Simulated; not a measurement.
BiSe, DFT, PBEsol, PAW with the program's default frozen-core files, scalar-relativistic, run on 1 thread of Arm Neoverse V1 on a shared host.

The cell is COD entry 9008603, as deposited and not checked against the literature; nothing was relaxed. The listed cell was then made from it by scaling, straining or moving an atom.

Command: `dft run input.yaml --threads 1 --pin off --max-ram 3072MiB --backend cpu --events-out ev --progress --plain --runs-dir out`

```yaml
crystal:
  lattice:
    - [0.0, 2.9338603956, 2.9338603956]
    - [2.9338603956, 0.0, 2.9338603956]
    - [2.9338603956, 2.9338603956, 0.0]
  atoms:
    - { symbol: Bi, position: [0.0, 0.0, 0.0] }
    - { symbol: Se, position: [0.5, 0.5, 0.5] }
kpoints:
  mp_grid: { grid: [8, 8, 8] }
scf:
  occupations: { method: fermi_dirac, width: 0.01 }
hamiltonian:
  xc: pbesol
  pseudopotentials: { kind: paw }
output:
  forces: true
  stress: true
  eigenvalues: true
  efg: { contact_densities: true }
```

**Question.** How large is the problem that the program sets up?

**Answer.** 29 irreducible k-points, 965 plane waves at Γ, 20 bands.

**Question.** About how long does it take, and how much memory does it use?

**Answer.** 4.3 s of wall time for 7 SCF iterations, with a peak of 0.4 GiB. Times on shared machines scatter by tens of per cent.

**Question.** And the same cell and mesh by all-electron PAW (datasets made for this crystal), asked for forces, stress, eigenvalues, efg, on the same hardware?

**Answer.** 5.2 s, peak memory 0.46 GiB.
